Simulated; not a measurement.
The system is I.

```xyz
4
Lattice="3.6350 -2.3950 0.0000 3.6350 2.3950 0.0000 0.0000 0.0000 9.7934" Properties=species:S:1:pos:R:3 pbc="T T T"
I     3.6350   -0.7152    3.7646
I     3.6350    1.6799    1.1321
I     3.6350    0.7152    6.0288
I     3.6350   -1.6799    8.6613
```

| Item | Value |
| --- | --- |
| Program | unnamed code |
| Task | relaxation of cell and atoms |
| Functional | PBEsol |
| Dispersion | D3(BJ) |
| Potentials or basis | built-in PAW |
| Cutoff | 420 eV (not typed: the program's choice for these potentials) |
| k mesh | 7 × 7 × 3 |
| Occupations | fermi-dirac, width 0.05 eV |
| Spin | no spin polarisation |

At the start: volume 42.63 Å³/atom.

Problem. Where does the relaxation end?

Solution. It ends after 8 steps and the volume is 35.70 Å³/atom (-16.3 %); space group Cmce (No. 64, to 0.05 Å).

The path:
```tsv
step	energy change (eV)	largest force (eV/Å)	volume (Å³)
1	0.0000	0.7591	170.52
2	-0.2341	0.3032	153.27
3	-0.3421	0.1053	144.00
4	-0.3475	0.0128	140.88
5	-0.3508	0.0244	143.17
6	-0.3514	0.0791	143.07
7	-0.3531	0.0014	142.78
8	-0.3495	0.0014	142.78
```

Final structure:
```
CELL_PARAMETERS angstrom
3.49123 -2.15316 0.00000
3.49123 2.15316 0.00000
0.00000 0.00000 9.49709
ATOMIC_POSITIONS crystal
I 0.68120 0.31880 0.37688
I 0.18120 0.81880 0.12312
I 0.31880 0.68120 0.62312
I 0.81880 0.18120 0.87688
```

Caveat: the volume moved by over 15 %; the plane-wave basis is chosen anew once the cell has moved, so the energies of steps on either side of that aren't comparable; the volume moved by -16 % from the deposited cell, more than functionals usually miss; the PAW data sets come from PBE, with cores solved anew for the run's functional, which leaves a small shift of forces and pressure.

The PBEsol+D3(BJ) cell relaxation behind this (4 atoms in its input) took 30 s of wall time on 2 threads of Intel Xeon Platinum 8488C (Sapphire Rapids), with a peak memory of 0.57 GiB. Command: `dft run input.yaml --threads 2 --pin off --max-ram 5632MiB --backend cpu --events-out ev --progress --plain --runs-dir out`. The host was shared, and the program was a development build.
